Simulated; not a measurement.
Band gaps in eV at fixed geometries, by all-electron LAPW (scalar-relativistic unless marked SOC). Gaps are the smallest found on the k mesh and a high-symmetry path, without spin polarisation; semilocal functionals give too small gaps, and those under 0.4 eV may close off the mesh.

Columns without SOC leave out spin–orbit coupling, which matters for heavy atoms.

Geometries are held fixed; prototypes and MP cells needn't be known phases:

LiF: Fm-3m, a = 4.07 Å, b = 4.07 Å, c = 4.07 Å, α = 90.00°, β = 90.00°, γ = 90.00°; Li 4a (0.000 0.000 0.000), F 4b (0.500 0.000 0.000); rocksalt type, relaxed by us; 14×14×14 mesh, smearing 0.03 eV
CaO: Fm-3m, a = 4.90 Å, b = 4.90 Å, c = 4.90 Å, α = 90.00°, β = 90.00°, γ = 90.00°; Ca 4a (0.000 0.000 0.000), O 4b (0.500 0.000 0.000); COD 9006719, measured, may be off; 9×9×9 mesh, smearing 0.03 eV
LiBr: Fm-3m, a = 5.49 Å, b = 5.49 Å, c = 5.49 Å, α = 90.00°, β = 90.00°, γ = 90.00°; Li 4a (0.000 0.000 0.000), Br 4b (0.500 0.000 0.000); COD 1011363, reported, may be off; 8×8×8 mesh, smearing 0.03 eV
TlBr: Fm-3m, a = 6.68 Å, b = 6.68 Å, c = 6.68 Å, α = 90.00°, β = 90.00°, γ = 90.00°; Tl 4a (0.000 0.000 0.000), Br 4b (0.500 0.000 0.000); MP-relaxed cell mp-568560; 6×6×6 mesh, smearing 0.02 eV
PbS: Fm-3m, a = 5.93 Å, b = 5.93 Å, c = 5.93 Å, α = 90.00°, β = 90.00°, γ = 90.00°; Pb 4a (0.000 0.000 0.000), S 4b (0.500 0.000 0.000); COD 9000001, reported; 8×8×8 mesh, smearing 0.01 eV

```
    compound   PBE   LDA  PBEsol  r²SCAN  PBE + SOC
 LiF (Fm-3m)  8.81     ?    8.64    9.79          –
 CaO (Fm-3m)     ?  3.50       ?    4.20          –
LiBr (Fm-3m)  4.96  4.67    4.79    5.85       4.79
TlBr (Fm-3m)     ?  1.95    2.05    2.51       1.92
 PbS (Fm-3m)  0.35  0.22    0.24    0.61       0.09
```

Question: Fill in "PBE" for the row "CaO (Fm-3m)".

Answer: 3.66.

Question: Fill in "PBE" for the row "TlBr (Fm-3m)".

Answer: 2.17.

Question: Fill in "PBEsol" for the row "CaO (Fm-3m)".

Answer: 3.57.

Question: Give the missing entry: row "LiF (Fm-3m)", column "LDA".

Answer: 8.56.

Cost: 23 timed runs behind this (inputs of 2 atoms) needed 3.4 to 81 s of wall time each (median 8.6 s), on one thread (processor not recorded). Launch command of the longest: `dft run input.yaml --threads 1 --pin off --max-ram 2048MiB --backend cpu --events-out ev --progress --plain --runs-dir out`. The program was a development build.
